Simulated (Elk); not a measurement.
# Band table of LaSe, speed of light × 1.15

```xyz
2
Lattice="0.0000 3.0300 3.0300 3.0300 0.0000 3.0300 3.0300 3.0300 0.0000" Properties=species:S:1:pos:R:3 pbc="T T T"
La    0.0000    0.0000    0.0000
Se    3.0300    3.0300    3.0300
```

The cell is entry 9008662 of the Crystallography Open Database, unrelaxed.

Computed with Elk 11.2.3 (with local patches); functional PBE, with spin–orbit coupling. Settings: a Γ-centred 9×9×9 k mesh, Fermi–Dirac smearing of 0.054 eV, R·Kmax = 7.5, lmax = 8, sphere radii La 2.92, Se 2.51 bohr, no spin polarisation. Methods: all-electron APW+lo with Dirac cores.

This run: speed of light scaled by 1.15.

The speed of light is scaled for the sake of the experiment; factors under 1 make relativity stronger than in nature.

Elk adds spin–orbit coupling in a second variation, which leaves splittings of heavy p states low (gaps of thallium halides came out 0.2 eV above those of Dirac's equation). Elk's basis wasn't converged run by run.

Path points, in fractions of the reciprocal vectors: Γ (0.000, 0.000, 0.000), X (0.500, 0.000, 0.500), U (0.625, 0.250, 0.625), K (0.375, 0.375, 0.750), L (0.500, 0.500, 0.500), W (0.500, 0.250, 0.750). The distance column jumps between branches of the path. Levels in eV from the Fermi level; bands 13 to 52, counted from the lowest band of the run. The gap is zero.

```
# k(1/Å) point b13 b14 b15 b16 b17 b18 b19 b20 b21 b22 b23 b24 b25 b26 b27 b28 b29 b30 b31 b32 b33 b34 b35 b36 b37 b38 b39 b40 b41 b42 b43 b44 b45 b46 b47 b48 b49 b50 b51 b52
0.000 Γ -17.68 -17.68 -15.97 -15.97 -15.97 -15.97 -13.91 -13.91 -3.10 -3.10 -2.79 -2.79 -2.79 -2.79 0.16 0.16 0.16 0.16 0.23 0.23 0.87 0.87 1.07 1.07 1.07 1.07 1.38 1.38 1.38 1.38 1.38 1.38 1.43 1.43 1.85 1.85 1.85 1.85 1.92 1.92
0.148 - -17.70 -17.70 -16.04 -16.04 -15.98 -15.98 -13.79 -13.79 -3.37 -3.37 -2.99 -2.99 -2.83 -2.83 -0.01 -0.01 0.31 0.31 0.36 0.36 0.96 0.96 1.08 1.08 1.12 1.12 1.39 1.39 1.41 1.41 1.42 1.42 1.61 1.61 1.90 1.90 1.93 1.93 2.39 2.39
0.296 - -17.76 -17.76 -16.19 -16.19 -16.02 -16.02 -13.55 -13.55 -4.08 -4.08 -3.13 -3.13 -2.93 -2.93 -0.40 -0.40 0.65 0.65 0.70 0.70 1.06 1.06 1.13 1.13 1.14 1.14 1.44 1.44 1.51 1.51 1.52 1.52 1.85 1.85 2.07 2.07 2.08 2.08 3.86 3.86
0.444 - -17.83 -17.83 -16.33 -16.33 -16.06 -16.06 -13.36 -13.36 -4.57 -4.57 -3.21 -3.21 -2.99 -2.99 -0.81 -0.81 0.91 0.91 0.95 0.95 1.12 1.12 1.15 1.15 1.23 1.23 1.50 1.50 1.63 1.63 1.69 1.69 2.18 2.18 2.47 2.47 2.53 2.53 5.60 5.60
0.592 - -17.89 -17.89 -16.41 -16.41 -16.11 -16.11 -13.35 -13.35 -4.62 -4.62 -3.24 -3.24 -3.00 -3.00 -1.18 -1.18 1.00 1.00 1.03 1.03 1.18 1.18 1.19 1.19 1.29 1.29 1.55 1.55 1.69 1.69 1.89 1.89 2.59 2.59 3.10 3.10 3.18 3.18 7.05 7.05
0.741 - -17.93 -17.93 -16.44 -16.44 -16.16 -16.16 -13.50 -13.50 -4.28 -4.28 -3.23 -3.23 -2.97 -2.97 -1.46 -1.46 1.03 1.03 1.06 1.06 1.23 1.23 1.23 1.23 1.33 1.33 1.58 1.58 1.72 1.72 2.08 2.08 3.03 3.03 3.63 3.63 3.72 3.72 6.56 6.56
0.889 - -17.95 -17.95 -16.44 -16.44 -16.19 -16.19 -13.69 -13.69 -3.81 -3.81 -3.19 -3.19 -2.92 -2.92 -1.64 -1.64 1.05 1.05 1.07 1.07 1.25 1.25 1.26 1.26 1.35 1.35 1.60 1.60 1.73 1.73 2.22 2.22 3.39 3.39 3.87 3.87 3.95 3.95 5.28 5.28
1.037 X -17.95 -17.95 -16.43 -16.43 -16.20 -16.20 -13.77 -13.77 -3.59 -3.59 -3.18 -3.18 -2.90 -2.90 -1.70 -1.70 1.06 1.06 1.08 1.08 1.27 1.27 1.27 1.27 1.36 1.36 1.60 1.61 1.74 1.74 2.27 2.27 3.52 3.52 3.92 3.92 3.99 3.99 4.81 4.81
1.159 - -17.96 -17.96 -16.44 -16.44 -16.23 -16.23 -13.71 -13.71 -3.59 -3.59 -3.34 -3.34 -3.06 -3.06 -1.49 -1.49 1.05 1.05 1.07 1.07 1.26 1.26 1.27 1.27 1.35 1.35 1.54 1.54 1.70 1.70 2.60 2.60 3.63 3.63 3.86 3.86 3.91 3.91 4.86 4.86
1.281 - -17.96 -17.96 -16.47 -16.47 -16.26 -16.26 -13.53 -13.53 -3.74 -3.74 -3.62 -3.62 -3.37 -3.37 -1.03 -1.03 1.02 1.02 1.05 1.05 1.24 1.24 1.27 1.27 1.33 1.33 1.46 1.46 1.69 1.69 3.33 3.33 3.58 3.58 3.69 3.69 3.85 3.85 5.19 5.19
1.403 U -17.98 -17.98 -16.53 -16.53 -16.25 -16.25 -13.31 -13.31 -4.22 -4.22 -3.72 -3.72 -3.64 -3.64 -0.42 -0.42 0.96 0.96 1.03 1.03 1.20 1.20 1.26 1.26 1.31 1.31 1.43 1.43 1.73 1.73 3.27 3.27 3.36 3.36 3.75 3.75 4.27 4.27 5.89 5.89
2.038 K -17.98 -17.98 -16.53 -16.53 -16.25 -16.25 -13.31 -13.31 -4.22 -4.22 -3.72 -3.72 -3.64 -3.64 -0.42 -0.42 0.96 0.96 1.03 1.03 1.20 1.20 1.26 1.26 1.31 1.31 1.43 1.43 1.73 1.73 3.27 3.27 3.36 3.36 3.75 3.75 4.27 4.27 5.89 5.89
2.176 - -18.00 -18.00 -16.59 -16.59 -16.21 -16.21 -13.07 -13.07 -4.68 -4.68 -4.04 -4.04 -3.65 -3.65 0.30 0.30 0.84 0.84 0.98 0.98 1.18 1.18 1.26 1.26 1.32 1.32 1.41 1.41 1.90 1.90 2.90 2.90 2.95 2.95 3.46 3.46 5.44 5.44 6.49 6.49
2.313 - -18.00 -18.00 -16.61 -16.61 -16.15 -16.15 -12.92 -12.92 -4.97 -4.97 -4.24 -4.24 -3.62 -3.62 0.65 0.65 0.79 0.79 0.91 0.91 1.15 1.15 1.26 1.26 1.33 1.33 1.40 1.40 2.31 2.31 2.48 2.48 2.62 2.62 3.15 3.15 5.84 5.84 6.43 6.43
2.451 - -17.97 -17.97 -16.57 -16.57 -16.09 -16.09 -12.90 -12.90 -5.01 -5.01 -4.28 -4.28 -3.53 -3.53 0.42 0.42 0.80 0.80 0.97 0.97 1.13 1.13 1.28 1.28 1.33 1.33 1.39 1.39 2.08 2.08 2.36 2.36 2.51 2.51 3.08 3.08 4.99 4.99 6.33 6.33
2.588 - -17.91 -17.91 -16.49 -16.49 -16.05 -16.05 -13.03 -13.03 -4.79 -4.79 -4.14 -4.14 -3.39 -3.39 0.20 0.20 0.66 0.66 0.98 0.98 1.11 1.11 1.27 1.27 1.31 1.31 1.39 1.39 1.78 1.78 2.17 2.17 2.26 2.26 2.72 2.72 4.61 4.61 5.24 5.24
2.726 - -17.83 -17.83 -16.36 -16.36 -16.01 -16.01 -13.26 -13.26 -4.35 -4.35 -3.85 -3.85 -3.21 -3.21 0.05 0.05 0.49 0.49 0.88 0.88 1.09 1.09 1.24 1.24 1.26 1.26 1.39 1.39 1.59 1.59 1.86 1.86 2.09 2.09 2.14 2.14 3.87 3.87 4.00 4.00
2.863 - -17.76 -17.76 -16.19 -16.19 -15.99 -15.99 -13.55 -13.55 -3.78 -3.78 -3.44 -3.44 -3.03 -3.03 0.03 0.03 0.33 0.33 0.62 0.62 1.06 1.06 1.15 1.15 1.21 1.21 1.39 1.39 1.48 1.48 1.57 1.57 1.81 1.81 1.98 1.98 2.85 2.85 2.90 2.90
3.001 - -17.70 -17.70 -16.04 -16.04 -15.97 -15.97 -13.80 -13.80 -3.27 -3.27 -3.01 -3.01 -2.87 -2.87 0.11 0.11 0.22 0.22 0.32 0.32 0.95 0.95 1.09 1.09 1.14 1.14 1.38 1.38 1.41 1.41 1.43 1.43 1.60 1.60 1.90 1.90 2.09 2.09 2.12 2.12
3.138 Γ -17.68 -17.68 -15.97 -15.97 -15.97 -15.97 -13.91 -13.91 -3.10 -3.10 -2.79 -2.79 -2.79 -2.79 0.16 0.16 0.16 0.16 0.23 0.23 0.87 0.87 1.07 1.07 1.07 1.07 1.38 1.38 1.38 1.38 1.38 1.38 1.43 1.43 1.85 1.85 1.85 1.85 1.92 1.92
3.288 - -17.71 -17.71 -16.05 -16.05 -15.97 -15.97 -13.78 -13.78 -3.29 -3.29 -3.01 -3.01 -2.95 -2.95 0.13 0.13 0.25 0.25 0.29 0.29 0.97 0.97 1.13 1.13 1.14 1.14 1.38 1.38 1.43 1.43 1.43 1.43 1.62 1.62 2.05 2.05 2.07 2.07 2.09 2.09
3.437 - -17.77 -17.77 -16.23 -16.23 -15.98 -15.98 -13.49 -13.49 -3.81 -3.81 -3.45 -3.45 -3.32 -3.32 0.09 0.09 0.46 0.46 0.50 0.50 1.11 1.11 1.19 1.19 1.23 1.23 1.40 1.40 1.54 1.54 1.56 1.56 1.81 1.81 2.69 2.69 2.74 2.74 2.78 2.78
3.587 - -17.87 -17.87 -16.42 -16.42 -15.99 -15.99 -13.14 -13.14 -4.44 -4.44 -3.85 -3.85 -3.72 -3.72 0.18 0.18 0.71 0.71 0.74 0.74 1.18 1.18 1.23 1.23 1.31 1.31 1.40 1.40 1.75 1.75 1.78 1.78 1.98 1.98 3.58 3.58 3.72 3.72 3.73 3.73
3.737 - -17.97 -17.97 -16.55 -16.55 -16.00 -16.00 -12.82 -12.82 -5.00 -5.00 -4.18 -4.18 -4.06 -4.06 0.39 0.39 0.87 0.87 0.90 0.90 1.22 1.22 1.25 1.25 1.35 1.35 1.41 1.41 2.15 2.15 2.15 2.15 2.21 2.21 4.14 4.14 4.79 4.79 4.86 4.86
3.886 - -18.05 -18.05 -16.63 -16.63 -16.01 -16.01 -12.61 -12.61 -5.36 -5.36 -4.39 -4.39 -4.27 -4.27 0.63 0.63 0.94 0.94 0.97 0.97 1.24 1.24 1.27 1.27 1.38 1.38 1.42 1.42 2.48 2.48 2.61 2.61 2.65 2.65 3.92 3.92 5.84 5.84 5.94 5.94
4.036 L -18.08 -18.08 -16.66 -16.66 -16.01 -16.01 -12.53 -12.53 -5.49 -5.49 -4.46 -4.46 -4.35 -4.35 0.73 0.73 0.96 0.96 0.99 0.99 1.25 1.25 1.28 1.28 1.38 1.38 1.43 1.43 2.74 2.74 2.83 2.83 2.89 2.89 3.56 3.56 6.49 6.49 6.59 6.59
4.158 - -18.07 -18.07 -16.65 -16.65 -16.03 -16.03 -12.58 -12.58 -5.41 -5.41 -4.42 -4.42 -4.30 -4.30 0.72 0.72 0.95 0.95 0.99 0.99 1.24 1.24 1.27 1.27 1.38 1.38 1.42 1.42 2.60 2.60 2.70 2.70 2.90 2.90 3.86 3.86 6.27 6.27 6.33 6.33
4.280 - -18.05 -18.05 -16.64 -16.64 -16.07 -16.07 -12.72 -12.72 -5.20 -5.20 -4.29 -4.29 -4.16 -4.16 0.66 0.66 0.87 0.87 1.00 1.00 1.22 1.22 1.26 1.26 1.36 1.36 1.42 1.42 2.32 2.32 2.49 2.49 3.08 3.08 4.27 4.27 5.82 5.82 6.00 6.00
4.403 - -18.02 -18.02 -16.62 -16.62 -16.14 -16.14 -12.91 -12.91 -4.91 -4.91 -4.11 -4.11 -3.97 -3.97 0.56 0.56 0.73 0.73 1.02 1.02 1.20 1.20 1.26 1.26 1.33 1.33 1.41 1.41 2.15 2.15 2.28 2.28 3.34 3.34 4.25 4.25 5.18 5.18 6.23 6.23
4.525 - -18.00 -18.00 -16.57 -16.57 -16.23 -16.23 -13.09 -13.09 -4.65 -4.65 -3.88 -3.88 -3.77 -3.77 0.46 0.46 0.56 0.56 1.05 1.05 1.20 1.20 1.25 1.25 1.31 1.31 1.41 1.41 2.09 2.09 2.16 2.16 3.62 3.62 3.89 3.89 4.52 4.52 6.96 6.96
4.647 - -17.98 -17.98 -16.50 -16.50 -16.31 -16.31 -13.23 -13.23 -4.48 -4.48 -3.69 -3.69 -3.63 -3.63 0.40 0.40 0.43 0.43 1.07 1.07 1.22 1.22 1.26 1.26 1.30 1.30 1.41 1.42 2.09 2.09 2.12 2.12 3.52 3.52 3.87 3.87 4.00 4.00 7.85 7.85
4.769 W -17.98 -17.98 -16.44 -16.44 -16.39 -16.39 -13.28 -13.28 -4.42 -4.42 -3.62 -3.62 -3.57 -3.57 0.37 0.37 0.38 0.38 1.07 1.07 1.22 1.22 1.27 1.27 1.28 1.28 1.41 1.41 2.10 2.10 2.12 2.12 3.38 3.38 3.77 3.77 3.97 3.97 8.11 8.11
4.899 - -17.97 -17.97 -16.44 -16.44 -16.36 -16.36 -13.35 -13.35 -4.25 -4.25 -3.63 -3.63 -3.50 -3.50 -0.25 -0.25 0.80 0.80 1.08 1.08 1.23 1.23 1.27 1.27 1.30 1.30 1.42 1.42 1.86 1.86 2.62 2.62 3.25 3.25 3.86 3.86 3.98 3.98 6.79 6.79
5.028 - -17.96 -17.96 -16.44 -16.44 -16.30 -16.30 -13.52 -13.52 -3.81 -3.81 -3.61 -3.61 -3.33 -3.33 -0.92 -0.92 0.98 0.98 1.07 1.07 1.24 1.24 1.27 1.27 1.32 1.32 1.46 1.46 1.75 1.75 2.98 2.98 3.25 3.25 3.90 3.90 4.00 4.00 5.47 5.47
5.158 - -17.96 -17.96 -16.43 -16.43 -16.23 -16.23 -13.70 -13.70 -3.60 -3.60 -3.36 -3.36 -3.08 -3.08 -1.46 -1.46 1.04 1.04 1.07 1.07 1.26 1.26 1.27 1.27 1.35 1.35 1.53 1.53 1.71 1.71 2.59 2.59 3.65 3.65 3.80 3.80 3.97 3.97 4.88 4.88
5.288 X -17.95 -17.95 -16.43 -16.43 -16.20 -16.20 -13.77 -13.77 -3.59 -3.59 -3.18 -3.18 -2.90 -2.90 -1.70 -1.70 1.06 1.06 1.08 1.08 1.27 1.27 1.27 1.27 1.36 1.36 1.60 1.61 1.74 1.74 2.27 2.27 3.52 3.52 3.92 3.92 3.99 3.99 4.81 4.81
```

Cost: the Elk run behind this (2 atoms in its input) took 58 s of wall time on one thread of Arm Neoverse V2. The command was `OMP_NUM_THREADS=1 elk`. The host was shared with other jobs, which can slow a run.
